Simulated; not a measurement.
The system is GaSe.

```xyz
4
Lattice="1.8871 1.0895 8.7047 -1.8871 1.0895 8.7047 0.0000 -2.1790 8.7047" Properties=species:S:1:pos:R:3 pbc="T T T"
Se    0.0000    0.0000   15.0411
Se    0.0000    0.0000   19.7859
Ga    0.0000    0.0000   24.9008
Ga    0.0000    0.0000    1.2225
```

Measurements of this composition are mostly on another form, of space group No. 187.

```yaml
Program: an electronic-structure code
Task: single point
Functional: PBE
Potentials_or_basis: built-in PAW
Cutoff: "420 eV (not typed: the program's choice for these potentials)"
k_mesh: 8 × 8 × 8
Occupations: fermi-dirac, width 0.05 eV
Spin: no spin polarisation
```

On this cell: pressure 1.9 GPa; largest force 0.279 eV/Å; band gap on the k mesh 1.34 eV, direct.

The same run follows on a disturbed copy (atoms moved at random, drawn with an rms of 0.05 Å):

```xyz
4
Lattice="1.8871 1.0895 8.7047 -1.8871 1.0895 8.7047 0.0000 -2.1790 8.7047" Properties=species:S:1:pos:R:3 pbc="T T T"
Se    0.0324   -0.0592   15.0726
Se    0.0001    0.0091   19.8041
Ga    0.0000    0.0028   24.8851
Ga    0.0257   -0.0367    1.2467
```

Task: What does the disturbed cell give?

Result: The energy moves by +11.0 meV/atom; pressure 2.3 GPa; largest force 0.839 eV/Å; band gap on the k mesh 1.24 eV, direct.

Forces on the atoms (eV/Å):
```
Se  -0.248  0.393 -0.664
Se   0.136 -0.288  0.345
Ga   0.244 -0.379  0.707
Ga  -0.132  0.274 -0.388
```

Stress tensor (GPa, compression positive):
```
 2.75 -0.12  0.65
-0.12  2.47 -1.19
 0.65 -1.19  1.70
```

A k mesh can miss the band edges.

Of two timed runs behind this (PBE single point; inputs of 4 atoms), the shorter took 11 s of wall time and the longer 46 s, on 2 threads of Intel Xeon at 2.7 GHz. Launch command: `dft run input.yaml --threads 2 --pin off --max-ram 5120MiB --backend cpu --events-out ev --progress --plain --runs-dir out`. The hosts were shared, so the times are rough. The program was a development build.
